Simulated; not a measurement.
The system is HgTe.

```
CELL_PARAMETERS angstrom
4.65544 0.00000 0.00000
-2.32772 4.03173 0.00000
0.00000 0.00000 10.42319
ATOMIC_POSITIONS crystal
Hg 0.68386 0.00000 0.33333
Hg 0.00000 0.68386 0.66667
Hg 0.31614 0.31614 0.00000
Te 0.51443 0.00000 0.83333
Te 0.00000 0.51443 0.16667
Te 0.48557 0.48557 0.50000
```

Measurements of this composition are mostly on another form, of space group No. 216.

Base run:

* Program: an electronic-structure code
* Functional: PBEsol
* Potentials or basis: all-electron LAPW, scalar-relativistic
* Cutoff: 257 eV
* Density cutoff: 1028 eV
* Basis error allowed: 0.002 eV/atom
* k mesh: 7 × 7 × 3
* Occupations: fermi-dirac, width 0.05 eV
* Spin: no spin polarisation

Its results: band gap on the k mesh 0.64 eV, indirect (least direct gap 0.79 eV); pressure -1.7 GPa; largest force 0.031 eV/Å.

**Question.** After a change of settings the same cell gave: band gap on the k mesh 0.60 eV, indirect (least direct gap 0.75 eV); pressure -3.2 GPa; largest force 0.120 eV/Å. Which change was it?
A. basis error allowed from 0.002 eV/atom to 0.001 eV/atom
B. functional from PBEsol to r2SCAN
C. functional from PBEsol to LDA

**Answer.** C.

LDA binds more tightly than PBEsol, so the same cell stands under less pressure.

Caveats: spin-orbit coupling is left out, which moves the levels of the heavy elements.

Not every run made on this cell is shown here.

Wall time of the runs with 6 atoms in the input: PBEsol single point, 32 s; LDA band structure, 4.1 min; PBEsol band structure, 4.3 min; r2SCAN band structure, 4.5 min. They ran on 4 threads of AMD EPYC 7571 or Intel Xeon 6975P-C (Granite Rapids). Each time covers all that its run computed. The hosts were shared, and the program was a development build.
